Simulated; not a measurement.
# Ga2AsP: the effect of target pressure

Crystal: Ga2AsP.

```
As Ga P
1.0
     1.96511    1.13456    6.41726
    -1.96511    1.13456    6.41726
     0.00000   -2.26911    6.41726
As Ga P
1 2 1
Direct
  0.87507 0.87507 0.87507
  0.49751 0.49751 0.49751
  0.00244 0.00244 0.00244
  0.37498 0.37498 0.37498
```

The cell comes from a database or a generator and needn't be the stable form of this composition.

Alike in all runs:

```yaml
Program: an electronic-structure code
Task: relaxation of cell and atoms
Functional: PBEsol
Potentials_or_basis: built-in PAW
Cutoff: "420 eV (not typed: the program's choice for these potentials)"
k_mesh: 8 × 8 × 8
Occupations: fermi-dirac, width 0.05 eV
Spin: no spin polarisation
```

Each run relaxes the cell or the atoms first.

```tsv
target pressure	relaxed volume (Å³/atom)	gap on the mesh (eV)
0 GPa	21.34	0.96
2 GPa	20.82	1.10
5 GPa	20.16	1.18
10 GPa	19.25	1.08
20 GPa	?	?
30 GPa	16.91	0.71
```

**Question.** What does the run with target pressure 20 GPa give?

**Answer.** Relaxed volume 17.90 Å³/atom; gap on the mesh 0.88 eV.

Worked out: In Murnaghan's law V^(-B') rises as a straight line in P. The other rows fit best with B' = 4.0, V0 = 21.34 Å³/atom and B0 = 78 GPa, which gives 17.89 Å³/atom at 20 GPa, against the run's 17.90. A parabola through the other rows of the gap on the mesh, of slope -0.0216 eV per GPa there, gives 1.03 eV, against the run's 0.88.

Caveats: the plane-wave basis is chosen anew once the cell has moved, so the energies of steps on either side of that aren't comparable; the PAW data sets come from PBE, with cores solved anew for the run's functional, which leaves a small shift of forces and pressure; the volume moved by over 15 % (some runs).

A k mesh can miss the band edges.

Run times: 6 timed runs behind this (PBEsol cell relaxation; inputs of 4 atoms) took 15 to 27 s of wall time each (median 19 s), on 2 threads of Intel Xeon 6975P-C (Granite Rapids). Launch command: `dft run input.yaml --threads 2 --pin off --max-ram 5632MiB --backend cpu --events-out ev --progress --plain --runs-dir out`. The hosts were shared, and the program was a development build.
